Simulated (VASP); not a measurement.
Wanted: the native input for a VASP 6.6.1 run.

```
Task                   : single point
Functional             : PBEsol
Potentials or basis    : VASP PAW PBE potentials, release 64 (Sr_sv, Fe, O)
Cutoff                 : 520 eV
k mesh                 : 5 × 5 × 5
Occupations            : fermi-dirac, width 0.05 eV
Spin                   : collinear spin, ferromagnetic start
Starting moments       : [0.0, 3.0, 0.0, 0.0, 0.0] μB
Hubbard terms          : Fe d U = 4 eV
Further INCAR settings : ALGO = Normal; EDIFF = 1e-06
```

The structure of SrFeO3 lies in POSCAR:

```
SrFeO3
1.0
    3.8288137933      0.0000000000      0.0000000000
    0.0000000000      3.8288137933      0.0000000000
    0.0000000000      0.0000000000      3.8288137933
Sr Fe O
1 1 3
Direct
    0.0000000000      0.0000000000      0.0000000000
    0.5000000000      0.5000000000      0.5000000000
    0.5000000000      0.5000000000      0.0000000000
    0.5000000000      0.0000000000      0.5000000000
    0.0000000000      0.5000000000      0.5000000000
```

The cell is a database's computed one.

One way to write it, as run:

INCAR

```
SYSTEM = SrFeO3
PREC = Accurate
ENCUT = 520
EDIFF = 1E-6
ISMEAR = -1
SIGMA = 0.05
LREAL = .FALSE.
LASPH = .TRUE.
NELM = 120
ALGO = Normal
ISIF = 2
LWAVE = .FALSE.
LCHARG = .TRUE.
ISPIN = 2
MAGMOM = 0 3 0 0 0
LORBIT = 11
LMAXMIX = 4
LDAU = .TRUE.
LDAUTYPE = 2
LDAUL = -1 2 -1
LDAUU = 0 4 0
LDAUJ = 0 0 0
LDAUPRINT = 1
GGA = PS
LELF = .TRUE.
LVHAR = .TRUE.
```

KPOINTS

```
regular mesh
0
G
  5 5 5
  0 0 0
```

Potentials or basis: VASP PAW PBE potentials, release 64 (Sr_sv, Fe, O).

Launch:

```bash
$ cat potpaw_PBE.64/Sr_sv/POTCAR potpaw_PBE.64/Fe/POTCAR potpaw_PBE.64/O/POTCAR > POTCAR
$ mpirun -np 1 vasp_std > vasp.out
```

It gave:

| Item | Value |
| --- | --- |
| Pressure | 0.6 GPa |
| Band gap on the k mesh | none (metal or under the smearing width) |
| Net moment | 4.05 μB per cell |
| Site moments | Sr +0.01; Fe +3.72; O +0.08 μB |
| Valence electrons inside the program's atomic spheres | Sr 7.99; Fe 7.12; O 4.99 |

Caveat: the PAW data sets were made with another functional, which shifts forces and pressure a little; a cell with one magnetic atom can't hold antiferromagnetic order, which such compounds often take.

Run time: 18 s on 1 thread of Intel(R) Xeon(R) 6975P-C (Granite Rapids), on a shared host, peak memory 0.18 GiB.
